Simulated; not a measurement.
**CdTe: deformation potentials from a series**

```yaml
crystal:
  lattice:
    - [4.63327, 0.00000, 0.00000]
    - [-2.31663, 4.01253, 0.00000]
    - [0.00000, 0.00000, 7.60243]
  atoms:
    - { symbol: Cd, position: [0.33333, 0.66667, 0.00036] }
    - { symbol: Cd, position: [0.66667, 0.33333, 0.50036] }
    - { symbol: Te, position: [0.33333, 0.66667, 0.37464] }
    - { symbol: Te, position: [0.66667, 0.33333, 0.87464] }
```

Atom numbers follow the list: Cd1, Cd2, Te3, Te4.

Structure from Materials Project entry mp-12779 (possibly hypothetical), not relaxed further.

Spin–orbit coupling is left out, though it moves levels of the heavy atoms by tenths of an eV or more.

All numbers below come from an electronic-structure code, DFT, PBEsol, all-electron LAPW, scalar-relativistic.

Numerical set-up: a Γ-centred 8×8×4 k mesh, Fermi–Dirac smearing of 0.01 eV, basis error target 0.5 meV/atom, no spin polarisation.

The strain is applied along the Cartesian axes of the cell as listed (the other components stay zero). Fractional coordinates are held (clamped ions).

Only quantities that a quadratic follows smoothly over the whole series are listed; rougher ones are left out.

```
    εzz  direct gap at Γ (eV)
-0.0300                 0.715
-0.0200                 0.671
-0.0100                 0.628
 0.0000                 0.587
 0.0200                 0.512
 0.0300                 0.480
```

Problem. Fit the series and give the slopes at zero strain.

Solution. Least-squares fits y = p0 + p1 x + p2 x² to the rows give direct gap at Γ (eV): p1 = -3.94, p2 = 11.

Problem. One run, at εzz = 0.0100, is withheld. Predict its row.

Solution. The fits give 0.549; the run gave 0.548.

Time and hardware: 7 timed runs behind this (inputs of 4 atoms) needed 54 s to 4.2 min of wall time each (median 2.4 min), on one thread of Arm Neoverse V2 or Intel Xeon 6975P-C (Granite Rapids). Launch command: `dft run input.yaml --threads 1 --pin off --max-ram 6144MiB --backend cpu --events-out ev --progress --plain --runs-dir out`. The hosts were shared, so the times are rough. The program was a development build.
